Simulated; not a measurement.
## Settings compared: LaB$_{2}$Rh$_{3}$

Input:

```yaml
crystal:
  lattice:
    - [5.451301, 0.0, 0.0]
    - [-2.725651, 4.720968, 0.0]
    - [0.0, 0.0, 3.122841]
  atoms:
    - { symbol: Rh, position: [0.5, 0.0, 0.5] }
    - { symbol: Rh, position: [0.5, 0.5, 0.5] }
    - { symbol: Rh, position: [0.0, 0.5, 0.5] }
    - { symbol: La, position: [0.0, 0.0, 0.0] }
    - { symbol: B, position: [0.3333, 0.6667, 0.0] }
    - { symbol: B, position: [0.6666, 0.3333, 0.0] }
  symmetry: { tolerance: 0.0003 }
kpoints:
  mp_grid: { grid: [4, 4, 6], shift: [0, 0, 0] }
magnetization:
  spin_polarized: false
scf:
  occupations: { method: fermi_dirac }
hamiltonian:
  pseudopotentials: { kind: paw }
  xc: pbe
basis:
  ecutwfc: 420
output:
  forces: true
  stress: true
  eigenvalues: true
```

Launch command:

```bash
dft run input.yaml --threads 1 --pin off --max-ram 2560MiB --backend cpu --events-out ev --progress --plain --runs-dir out
```

Origin of the cell: a database entry, scaled a little.

The smearing width isn't typed, so it takes its default of 0.1 eV.

Output of this run (shortened):

```
Warning: the atoms were moved onto the symmetric positions of the space group found under crystal.symmetry.tolerance 3.0e-4 (fractional; no operation is sought that the atoms, as they stand i […]
Pseudopotentials: kind: paw
Pseudopotential: Rh, paw, valence charge 17, recommended cutoff 420 eV (normal), Rh.paw
Pseudopotential: La, paw, valence charge 11, recommended cutoff 420 eV (normal), La.paw
Pseudopotential: B, paw, valence charge 3, recommended cutoff 420 eV (normal), B.paw
Functional definition: PBE
  exchange = pbe_x(kappa = kappa, mu = beta*pi^2/3)
  correlation = pbe_c(beta = beta)
Crystal: 6 atoms, lattice volume = 80.368 Å³
Basis set: ecut = 420 eV, 1565 PW (Γ), exchange–correlation on 80×80×48 points (8 copies of the dense FFT grid, shifted against one another)
Bands: 41, of which v1, the nominal top of the filled ones, is band 34 counted from 1 (33 counted from 0)
Symmetry: 24 space group operations
[… 8 lines left out …]
Initial density: superposition of atomic densities (neutral atoms: chi_scale 0, normalization atom), corrected by the library's trained network
Functional: x = pbe(κ = 0.804, μ = 0.219515), c = pbe(β = 0.066725)
SCF iter   1: F=—  HF=-25774.610789 eV  Δρ=4.68e-3  dr2=1.64e-2
SCF iter   2: F=—  HF=-25774.610258 eV  Δρ=1.96e-3  dr2=2.65e-3
SCF iter   3: F=—  HF=-25774.610064 eV  Δρ=5.10e-4  dr2=2.46e-4
SCF iter   4: F=—  HF=-25774.610017 eV  Δρ=1.11e-4  dr2=9.56e-6
SCF iter   5: F=—  HF=-25774.610000 eV  Δρ=2.69e-5  dr2=3.67e-7
SCF iter   6: F=-25774.610000 eV  HF=-25774.610000 eV  Δρ=6.67e-6  dr2=2.55e-8
SCF 1 converged in 6 iterations: F = -25774.610000 eV  dr2 = 2.55e-8
SCF converged after 6 iterations
Free energy (F): -25774.610000 eV
Harris-Foulkes:  -25774.610000 eV  (|F-HF|=1.12e-8)
Internal energy: -25774.513677 eV  (E = F + TS)
E sigma→0 (E₀):  -25774.561838 eV
Entropy (-TS):   -0.096323 eV (-16.054 meV/atom)
Fermi energy:    18.514690 eV
--- Per-component energies (eV) ---
  E_band       = -339.213389
  E_kinetic    = 2015.761200
  E_local      = -6385.061529  (includes V_loc(G=0)·N_el)
  E_nonlocal   = 1182.815122
  E_hartree    = 2398.419973
  E_xc         = -873.579861
  E_vxc        = -1065.502606  (∫ρ·V_xc dr)
  E_paw        = -16335.653490  (= ΣΔE_a)
  E_vpaw       = -884.078639  (= ΣTr[D̂ρ^β])
  E_aug_tail   = 0.002611  (compensation charges beyond the density's cutoff)
  E_ewald      = -7777.217704
  E_smearing   = -0.096323  (= −TS)
  Σ components = -25774.610000   (vs F -25774.610000, Δ=0.00e0)
--- Forces (eV/Å), atoms counted from 1 ---
  atom   1  Rh     0.000000    -0.000000     0.000000
  atom   2  Rh     0.000000    -0.000000     0.000000
  atom   3  Rh    -0.000000     0.000000     0.000000
  atom   4  La    -0.000000    -0.000000     0.000000
  atom   5  B     -0.000000    -0.000000     0.000000
  atom   6  B      0.000000     0.000000     0.000000
  max |Σ_I F_I| component: 3.70e-17 eV/Å
--- Stress (GPa, compression-positive) ---
        6.200431      -0.000000       0.000000
       -0.000000       6.200431      -0.000000
        0.000000      -0.000000       6.788611
  P = ⅓ Tr σ = 6.3965 GPa (63.965 kbar)
```

The same input was run again with these changes:

1. `crystal.symmetry` { tolerance: 0.0003 } → { detect: false }; `basis.ecutwfc` 420 → "350 eV"
2. `scf.eigensolver.kind` default → davidson; `hamiltonian.xc` pbe → pbesol
3. `kpoints.mp_grid.grid` [4, 4, 6] → [6, 6, 9]; `kpoints.mp_grid.shift` [0, 0, 0] → [0.5, 0.5, 0.5]; `hamiltonian.hubbard` default → { sites: [{ species: La, l: f, u_eff: 1.0 }], double_counting: amf }
4. `hamiltonian.hubbard` default → { sites: [{ species: La, l: f, u_eff: 4.0 }], double_counting: fll }

| run | end | SCF iterations | P (GPa) | max force component (eV/Å) | moment (μB) | ΔE(σ→0) (meV/atom) |
| --- | --- | --- | --- | --- | --- | --- |
| base | converged | 6 | 6.40 | 0.000 | – | 0 |
| 1 | converged | 6 | 6.54 | 0.001 | – | 10.13 |
| 2 | converged | 7 | -0.74 | 0.000 | – | – |
| 3 | converged | 13 | 6.44 | 0.003 | – | – |
| 4 | converged | 10 | 7.75 | 0.000 | – | – |

Energies are compared only where functional, datasets, charge and starting cell are the same.

Not properties of the system: run 1 (too coarse or loose: `basis.ecutwfc` = "350 eV").

Caveats of the base run: no moments, though an odd count or open d shells may carry them; no spin-orbit coupling, though heavy elements are present; the k mesh is coarse if the cell is a metal.

Run 1: the cutoff lies below the datasets' advice.
Run 3: the k mesh keeps only part of the crystal's symmetry.

The base run took 2.2 s on 1 thread of Intel(R) Xeon(R) Platinum 8488C (Sapphire Rapids) (shared host), peak memory 0.42 GiB, from the program's own first density.
